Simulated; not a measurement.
# AlAu$_{2}$: what changed settings do

The reference input for the program (plane-wave DFT with PAW):

```yaml
crystal:
  lattice:
    - [-1.671514475, 1.671514475, 4.39907524]
    - [1.671514475, -1.671514475, 4.39907524]
    - [1.671514475, 1.671514475, -4.39907524]
  atoms:
    - { symbol: Al, position: [0.0, 0.0, 0.0] }
    - { symbol: Au, position: [0.6562728, 0.6562728, 0.0] }
    - { symbol: Au, position: [0.3437272, 0.3437272, 0.0] }
basis:
  ecutwfc: 420
kpoints:
  mp_grid: { grid: [6, 6, 6] }
hamiltonian:
  xc: pbe
scf:
  occupations: { method: gaussian, width: 0.1 }
output:
  forces: true
  stress: true
  eigenvalues: true
```

Command:

```bash
dft run input.yaml --threads 1 --pin off --max-ram 1331MiB --backend cpu --events-out ev --progress --plain --runs-dir out
```

The run converges in 6 SCF iterations on 30 irreducible k-points: pressure 3.99 GPa, largest force 0.037 eV/Å, no gap.

The inputs are trials, many of them unsound on purpose. Their numbers show the effect of the settings and aren't properties of the material. Each trial's input is given as a difference from the reference's; energies are extrapolated to zero smearing where there is one, and pressure is positive in compression.

Trial 1:

```diff
 crystal:
   atoms:
-    - { symbol: Au, position: [0.6562728, 0.6562728, 0.0] }
+    - { symbol: Au, position: [0.6562728, 0.6562728, 0.0], spin: 0.5 }
-basis:
-  ecutwfc: 420
+basis: {}
 scf:
+  lower_state_search: "off"
 output:
+  populations: true
+magnetization:
+  spin_polarized: true
+  magnetic_field: 300
```

The run converges in 16 SCF iterations on 30 irreducible k-points: pressure 3.99 GPa, largest force 0.037 eV/Å, no gap, cell moment 0.01 μB (in the typed magnetic field). It warns that the starting moments were lost.

Trial 2 (origin moved):

```diff
 crystal:
   atoms:
-    - { symbol: Al, position: [0.0, 0.0, 0.0] }
-    - { symbol: Au, position: [0.6562728, 0.6562728, 0.0] }
-    - { symbol: Au, position: [0.3437272, 0.3437272, 0.0] }
+    - { symbol: Al, position: [0.627, 0.29, 0.838] }
+    - { symbol: Au, position: [1.2832728, 0.9462728, 0.838] }
+    - { symbol: Au, position: [0.9707272, 0.6337272, 0.838] }
 basis:
-  ecutwfc: 420
+  ecutwfc: 290
 hamiltonian:
+  dispersion: d3bjatm
 scf:
-  occupations: { method: gaussian, width: 0.1 }
+  occupations: { method: fermi_dirac }
+  mixing: { beta: 0.53, ndim: 2, preconditioner: ldos }
+  max_iter: 40
```

The run converges in 8 SCF iterations on 30 irreducible k-points: pressure 0.05 GPa, largest force 0.114 eV/Å, no gap. It warns that the cutoff lies under the recommended one, 420 eV for these potentials.

Trial 3:

```diff
 scf:
-  occupations: { method: gaussian, width: 0.1 }
+  occupations: { method: tetrahedron }
+  n_extra_bands: 3
+  eigensolver: { kind: davidson, full_accuracy: true }
+  max_iter: 61
```

The run converges in 6 SCF iterations on 30 irreducible k-points: energy 6.67 meV per atom above the reference, pressure 3.88 GPa, largest force 0.027 eV/Å, no gap. It warns that the printed bands weren't solved further after the SCF; that forces and stress under tetrahedra may miss the energy's slope.

Trial 4:

```diff
 crystal:
+  symmetry: { detect: true }
 basis:
-  ecutwfc: 420
+  ecutwfc: 69.0
 hamiltonian:
-  xc: pbe
+  xc: blyp
 scf:
+  max_iter: 40
```

The run converges in 9 SCF iterations on 30 irreducible k-points: pressure -291 GPa (unreliable at so low a cutoff), largest force 9.188 eV/Å (unreliable too), no gap. It warns that the cutoff lies under the recommended one, 420 eV for these potentials. Forces of BLYP on these PAW sets can be off by 10 %.

Trial 5 (origin moved):

```diff
 crystal:
   atoms:
-    - { symbol: Al, position: [0.0, 0.0, 0.0] }
-    - { symbol: Au, position: [0.6562728, 0.6562728, 0.0] }
-    - { symbol: Au, position: [0.3437272, 0.3437272, 0.0] }
+    - { symbol: Al, position: [0.934, 0.402, 0.825] }
+    - { symbol: Au, position: [1.5902728, 1.0582728, 0.825] }
+    - { symbol: Au, position: [1.2777272, 0.7457272, 0.825] }
 basis:
+  ecutrho_ratio: 12
 kpoints:
-  mp_grid: { grid: [6, 6, 6] }
+  mp_grid: { grid: [2, 2, 2] }
 hamiltonian:
-  xc: pbe
+  xc: rpbe
+  hubbard: { sites: [{ species: Au, l: d, u_eff: 0.74 }], projectors: atomic }
 scf:
+  self_checks: high
 output:
+  optics: { e_range: [0, 10], sigma: 0.2 }
```

The run converges in 10 SCF iterations on 4 irreducible k-points: pressure 4.55 GPa, largest force 0.144 eV/Å, no gap. It warns that the count of filled bands differs between k-points; that optics were asked on partly filled bands. Under a U the state reached may not be the lowest. Forces of RPBE on these PAW sets can be off by 10 %.

Trial 6:

```diff
-basis:
-  ecutwfc: 420
+basis: {}
 scf:
-  occupations: { method: gaussian, width: 0.1 }
+  occupations: { method: tetrahedron_uncorrected }
+  eigensolver: { kind: davidson }
+  max_iter: 78
```

The run converges in 6 SCF iterations on 30 irreducible k-points: energy 87.2 meV per atom above the reference, pressure 4.47 GPa, largest force 0.025 eV/Å, no gap. It warns that the printed bands weren't solved further after the SCF.

Trial 7:

```diff
 scf:
-  occupations: { method: gaussian, width: 0.1 }
+  occupations: { method: cold, width: 0.016 }
+  n_extra_bands: 3
```

The run converges in 6 SCF iterations on 30 irreducible k-points: energy 0.30 meV per atom above the reference, pressure 3.99 GPa, largest force 0.037 eV/Å, no gap.

Wall time of the runs with 3 atoms in the input: BLYP single point, 2.9 s; PBE+D3(BJ)+ATM single point, 5.8 s; PBE single point (5 runs), 4.5 to 30 s each; RPBE+U single point, 40 s. They ran on one thread (processor not recorded). The times give a sense of scale, and aren't a controlled comparison. The program was a development build.
